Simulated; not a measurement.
Relaxing Sr2Si

Theory: DFT PBE, scalar-relativistic, plane waves, PAW.

The start is a database structure of Sr2Si, space group Pnma (No. 62).

The final relaxation ran on this input, with the default PAW datasets:

```yaml
crystal:
  lattice:
    - [8.13, 0.0, 0.0]
    - [0.0, 5.16, 0.0]
    - [0.0, 0.0, 9.54]
  atoms:
    - { symbol: Sr, position: [0.847, 0.25, 0.077] }
    - { symbol: Sr, position: [0.653, 0.75, 0.577] }
    - { symbol: Sr, position: [0.347, 0.25, 0.423] }
    - { symbol: Sr, position: [0.153, 0.75, 0.923] }
    - { symbol: Sr, position: [0.981, 0.25, 0.675] }
    - { symbol: Sr, position: [0.519, 0.75, 0.175] }
    - { symbol: Sr, position: [0.481, 0.25, 0.825] }
    - { symbol: Sr, position: [0.019, 0.75, 0.325] }
    - { symbol: Si, position: [0.246, 0.25, 0.103] }
    - { symbol: Si, position: [0.254, 0.75, 0.603] }
    - { symbol: Si, position: [0.746, 0.25, 0.397] }
    - { symbol: Si, position: [0.754, 0.75, 0.897] }
basis:
  ecutwfc: 420
kpoints:
  mp_grid: { grid: [6, 8, 4] }
hamiltonian:
  xc: pbe
scf:
  occupations: { method: gaussian, width: 0.02 }
output:
  forces: true
  stress: true
  eigenvalues: true
relax:
  adjacent_minimum: "off"
  f_tol: 0.01
  max_steps: 80
  cell: { stress_tol: 0.05 }
```

Launched as:

```bash
dft run input.yaml --threads 1 --pin off --max-ram 2560MiB --backend cpu --events-out ev --progress --plain --runs-dir out
```

The run took 7.7 min on 1 thread of Arm Neoverse V1 (shared host), peak memory 1.2 GiB.

The program printed at the end:

```
SCF converged after 4 iterations
Free energy (F): -30901.460923 eV
Harris-Foulkes:  -30901.460923 eV  (|F-HF|=4.00e-11)
Internal energy: -30901.460923 eV  (E = F + TS)
E sigma→0 (E₀):  -30901.460923 eV
Fermi energy:    6.789665 eV
--- Per-component energies (eV) ---
  E_band       = -843.198938
  E_kinetic    = 2108.779391
  E_local      = -5584.803124  (includes V_loc(G=0)·N_el)
  E_nonlocal   = 1719.504513
  E_hartree    = 1361.220694
  E_xc         = -1601.376203
  E_vxc        = -1475.484655  (∫ρ·V_xc dr)
  E_paw        = -23607.079208  (= ΣΔE_a)
  E_vpaw       = -333.636529  (= ΣTr[D̂ρ^β])
  E_aug_tail   = 0.000018  (compensation charges beyond the density's cutoff)
  E_ewald      = -5297.707004
  E_smearing   =  0.000000  (= −TS)
  E_closure    =  0.000000  (closes the sum)
  Σ components = -30901.460923   (vs F -30901.460923, Δ=0.00e0)
--- Forces (eV/Å), atoms counted from 1 ---
  atom   1  Sr    -0.00192984     0.00000000    -0.00051428
  atom   2  Sr     0.00192984     0.00000000    -0.00051428
  atom   3  Sr    -0.00192984     0.00000000     0.00051428
  atom   4  Sr     0.00192984     0.00000000     0.00051428
  atom   5  Sr     0.00073843     0.00000000    -0.00135963
  atom   6  Sr    -0.00073843     0.00000000    -0.00135963
  atom   7  Sr     0.00073843     0.00000000     0.00135963
  atom   8  Sr    -0.00073843     0.00000000     0.00135963
  atom   9  Si     0.00304911     0.00000000     0.00045743
  atom  10  Si    -0.00304911     0.00000000     0.00045743
  atom  11  Si     0.00304911     0.00000000    -0.00045743
  atom  12  Si    -0.00304911     0.00000000    -0.00045743
  max |Σ_I F_I| component: 8.67e-19 eV/Å
--- Stress (GPa, compression-positive) ---
       -0.011789       0.000000       0.000000
        0.000000      -0.018152       0.000000
        0.000000       0.000000      -0.002718
  P = ⅓ Tr σ = -0.0109 GPa (-0.109 kbar)
--- Relaxed structure (4 steps of the walk, 4 accepted, 1 SCFs on fresh bases) ---
  F+E_penalty+E_count = -30901.46092282 eV   max|allowed force component| = 3.049e-3 eV/Å   (the final SCF, on the basis selected at the relaxed cell)
  cell:  # Å, volume = 401.9224 Å³
    - [8.128783, 0.000000, 0.000000]
    - [0.000000, 5.147390, 0.000000]
    - [0.000000, 0.000000, 9.605713]
  atoms:
    - { symbol: Sr, position: [0.849623, 0.25, 0.077828] }
    - { symbol: Sr, position: [0.650377, 0.75, 0.577828] }
    - { symbol: Sr, position: [0.349623, 0.25, 0.422172] }
    - { symbol: Sr, position: [0.150377, 0.75, 0.922172] }
    - { symbol: Sr, position: [0.981155, 0.25, 0.673275] }
    - { symbol: Sr, position: [0.518845, 0.75, 0.173275] }
    - { symbol: Sr, position: [0.481155, 0.25, 0.826725] }
    - { symbol: Sr, position: [0.018845, 0.75, 0.326725] }
    - { symbol: Si, position: [0.247440, 0.25, 0.102456] }
    - { symbol: Si, position: [0.252560, 0.75, 0.602456] }
    - { symbol: Si, position: [0.747440, 0.25, 0.397544] }
    - { symbol: Si, position: [0.752560, 0.75, 0.897544] }
```

Absolute energies hang on the potentials; compare differences alone.

The result has space group Pnma (No. 62). Around Sr on Wyckoff site c (4 atoms of the primitive cell) lie 4 Si at 3.18–3.24 Å and 8 Sr at 3.77–4.03 Å; Sr on Wyckoff site c (4 atoms of the primitive cell) is coordinated by 1 Si at 3.26 Å and 2 Si at 3.46 Å (next Sr at 3.77 Å); Si is coordinated by 5 Sr at 3.18–3.26 Å, 2 Sr at 3.46 Å and 2 Sr at 3.84 Å.

Against the elements it lies at -0.371 eV/atom. Energies over the elements count from the elements' standard structures at the same level, with no empirical corrections.

A structure relaxed within its symmetry needn't be a true minimum.